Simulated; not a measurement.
# TiNi: relaxation of cell and atoms with RPBE+D4

Crystal: TiNi.

```xyz
2
Lattice="2.9881 0.0000 0.0000 0.0000 2.9881 0.0000 0.0000 0.0000 2.9881" Properties=species:S:1:pos:R:3 pbc="T T T"
Ni    0.0000    0.0000    0.0000
Ti    1.4940    1.4940    1.4940
```

The cell comes from a database or a generator and needn't be the stable form of this composition.

```json
{"Program": "unnamed code", "Task": "relaxation of cell and atoms", "Functional": "RPBE", "Dispersion": "D4", "Potentials or basis": "all-electron LAPW, scalar-relativistic", "Basis error allowed": "0.001 eV/atom", "k mesh": "9 × 9 × 9", "Occupations": "fermi-dirac, width 0.05 eV", "Spin": "collinear spin, ferromagnetic start", "Starting moments": "[1.0, 1.0] μB"}
```

* Relaxed volume: 13.45 Å³/atom
* Relaxed cell: a = 2.996 Å, b = 2.996 Å, c = 2.996 Å, α = 90.00°, β = 90.00°, γ = 90.00°
* Space group after relaxing (to 0.05 Å): Pm-3m (No. 221)
* Energy gained by relaxing: 0.4 meV/atom
* Ionic steps: 4
* Pressure after relaxing: 0.0 GPa
* Net moment: 0.00 μB per cell
* Absolute moment: 0.00 μB per cell

Step by step:
| step | energy change (eV) | largest force (eV/Å) | volume (Å³) |
| --- | --- | --- | --- |
| 1 | 0.0000 | 0.0000 | 26.68 |
| 2 | -0.0009 | 0.0000 | 26.88 |
| 3 | -0.0009 | 0.0000 | 26.90 |
| 4 | -0.0009 | 0.0000 | 26.90 |

Final structure:
```
Ni Ti
1.0
     2.99618    0.00000    0.00000
     0.00000    2.99618    0.00000
     0.00000    0.00000    2.99618
Ni Ti
1 1
Direct
  0.00000 0.00000 0.00000
  0.50000 0.50000 0.50000
```

Wall time 39 s on 2 threads of Arm Neoverse V1 (shared host), peak memory 0.44 GiB.

Caveat: the starting moments weren't kept.
